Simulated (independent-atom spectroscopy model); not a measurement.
Electron backscattering and penetration of Sr₃SnO

Material: Sr₃SnO, density 4.918 g/cm³ (from a cell in the Crystallography Open Database). Monte Carlo simulation with 6000 electron tracks, free-atom Dirac elastic cross sections and the Joy-Luo stopping power; no straggling, secondaries or channelling.

Beam tilt 0° from the normal.

```
beam (keV)  backscatter coefficient  mean exit energy / beam energy  depth holding 99 % of tracks (nm)  median deposition depth (nm)  radius holding 90 % of exits (nm)
         7                     0.35                            0.71                                360                           110                                190
        20                     0.36                            0.72                               1900                           570                               1100
        25                     0.36                            0.72                               2800                           830                               1500
```

Run: 1.6 s of CPU time on 1 thread of Intel(R) Xeon(R) Processor @ 2.60GHz (shared host), peak memory 0.87 GiB.
